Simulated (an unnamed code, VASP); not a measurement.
**RbCl: VASP beside the unnamed code**

Contents of INCAR:

```
PREC = Accurate
ENCUT = 520
EDIFF = 1E-7
ISMEAR = -1
SIGMA = 0.05
LREAL = F
LASPH = T
NELM = 80
ALGO = Normal
ISIF = 2
LWAVE = F
LCHARG = F
GGA = PE
NBANDS = 15
```

The input KPOINTS:

```
regular mesh
0
Gamma
  7 7 7
```

POSCAR

```
RbCl
1.0
    3.9359705100      0.0000000000      0.0000000000
    0.0000000000      3.9359705100      0.0000000000
    0.0000000000      0.0000000000      3.9359705100
Rb Cl
1 1
Direct
    0.0069140000      0.0100370000     -0.0059130000
    0.5076810000      0.5146940000      0.5112470000
```

input.yaml

```yaml
crystal:
  lattice:
    - [3.93597051, 0.0, 0.0]
    - [0.0, 3.93597051, 0.0]
    - [0.0, 0.0, 3.93597051]
  atoms:
    - { symbol: Rb, position: [0.006914, 0.010037, -0.005913] }
    - { symbol: Cl, position: [0.507681, 0.514694, 0.511247] }
hamiltonian:
  xc: pbe
  pseudopotentials: { kind: paw }
kpoints:
  mp_grid: { grid: [7, 7, 7] }
scf:
  occupations: { method: fermi_dirac, width: 0.05 }
output:
  forces: true
  stress: true
  eigenvalues: true
  write_density: true
  write_potential: true
  elf: true
  volumetric_format: npy
```

Change from the starting cell: atoms moved at random, drawn with an rms of 0.05 Å.

Alike in both runs: task single point; functional PBE; k mesh 7 × 7 × 7; occupations fermi-dirac, width 0.05 eV; no spin polarisation.

```csv
,VASP,unnamed code
version,VASP 6.6.1,unnamed code
potentials or method,"VASP PAW PBE potentials, release 64 (Rb_sv, Cl)",unnamed-code PAW
plane-wave cutoff (eV),520,420
valence electrons in the cell,16,16
```

The unnamed code gave:

```
gap on the k mesh at the Fermi level (eV) : 4.99
least direct gap on the mesh (eV)         : 5.06
pressure (GPa)                            : 1.0
rms of the force components (eV/Å)        : 0.036
```

Problem. Which values does VASP return?

Solution. gap on the k mesh at the Fermi level (eV): 4.99; least direct gap on the mesh (eV): 5.06; pressure (GPa): 1.0; rms of the force components (eV/Å): 0.037.

Atom by atom the forces differ by 0.001 eV/Å (rms over components).

Caveats: an odd mesh through Γ misses points on the zone boundary, where band edges often lie (VASP); odd divisions of the mesh miss points on the zone boundary, where band edges often lie, so the gap on the mesh can be too wide (unnamed code).

Cost of the runs:

- unnamed code: 20 s of wall time on 1 thread of an Intel Xeon at 2.3 GHz, started by `dft run input.yaml --threads 1 --pin off --max-ram 3584MiB --backend cpu --events-out ev --progress --plain --runs-dir out`.

Each time is that of a single run on a shared host, so it is rough. A time includes anything else that the run computed. The unnamed code was a development build.
